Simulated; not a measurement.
Runs of the program on CrN. It takes space group F-43m (No. 216, cubic). Conventional cell: a = 4.400 Å, b = 4.400 Å, c = 4.400 Å, α = 90.00°, β = 90.00°, γ = 90.00°. Cr (site symmetry -43m) has 4 N at 1.91 Å as nearest neighbours. N (site symmetry -43m) has 4 Cr at 1.91 Å as nearest neighbours. The cell comes from a database or a generator and needn't be the stable form of this composition.

```csv
task,level,cell,points for each segment of the path,gap on the mesh (eV),pressure (GPa),moment (μB),relaxed volume (Å³/atom)
band structure,HSE03,as given,4,none,-1.5,(c),-
relaxation of cell and atoms,HSE03,relaxed,-,none,0.0,2.20,10.56
relaxation of cell and atoms,HSEsol,relaxed,-,none,0.0,2.18,(b)
band structure,HSEsol,as given,4,none,-6.0,(a),-
```

Alike in all rows: potentials or basis built-in PAW; spin collinear, ferromagnetic start; k mesh 5 × 5 × 5; cutoff (eV) 420; smearing fermi-dirac 0.05 eV; the mesh is coarse, so values aren't converged.

Task: Fill in the values left out.

Result: (a) 2.32; (b) 10.31; (c) 2.23.

Caveats: all runs use coarse meshes; the magnetic or orbital state may not be the lowest; a cell with one magnetic atom can't hold antiferromagnetic order, which such compounds often take; the PAW data sets come from PBE, with cores solved anew for the run's functional, which leaves a small shift of forces and pressure; the thresholds are loose for stress (some runs); the plane-wave basis is chosen anew once the cell has moved, so the energies of steps on either side of that aren't comparable (some runs).

A gap of «none» marks a metal or a gap under the smearing width.

Wall time of the runs with 2 atoms in the input: HSEsol band structure, 50 s; HSE03 band structure, 51 s; HSE03 cell relaxation, 57 s; HSEsol cell relaxation, 2.1 min. They ran on one NVIDIA H100 GPU, with 2 threads of AMD EPYC 7R13 (Zen 3). Each time covers all that its run computed. The hosts were shared with other jobs. The program was a development build.
